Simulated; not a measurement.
Slab: Zr2S4N, a slab with vacuum.

```
S Zr N
1.0
     7.26000    0.00000    0.00000
    -3.63000    6.28734    0.00000
     0.00000    0.00000   21.06414
S Zr N
8 4 2
Direct
  0.33333 0.16667 0.37979
  0.33333 0.66667 0.37979
  0.83333 0.16667 0.37979
  0.83333 0.66667 0.37979
  0.16667 0.33333 0.51821
  0.16667 0.83333 0.51821
  0.66667 0.33333 0.51821
  0.66667 0.83333 0.51821
  0.00000 0.00000 0.44900
  0.00000 0.50000 0.44900
  0.50000 0.00000 0.44900
  0.50000 0.50000 0.44900
  0.91667 0.83333 0.59037
  0.91002 0.68000 0.59742
```

The cell isn't the ideal one: N2 (tilted) over a bridge site of the (0 0 1) slab of ZrS2, cut from the database cell, not relaxed.

Program: an electronic-structure code. Alike in all runs: task band structure; potentials or basis built-in PAW; no spin polarisation; cell N2 (tilted) over a bridge site of the (0 0 1) slab of ZrS2, cut from the database cell, not relaxed; k mesh 4 × 4 × 1; smearing fermi-dirac 0.05 eV.

Problem. Order these runs on this cell by their band gap on the k mesh, lowest first.
A. level LDA; cutoff (eV) 420
B. level revPBE; cutoff (eV) 420
C. level r2SCAN; cutoff (eV) 500

Solution. A (0.83 eV), B (0.98 eV), C (1.26 eV).

Wall time of the runs with 14 atoms in the input: r2SCAN band structure, 2 min; LDA band structure, 2.4 min; revPBE band structure, 2.5 min. They ran on 4 threads of Arm Neoverse V2. Each time covers all that its run computed. The hosts were shared with other jobs. The program was a development build.
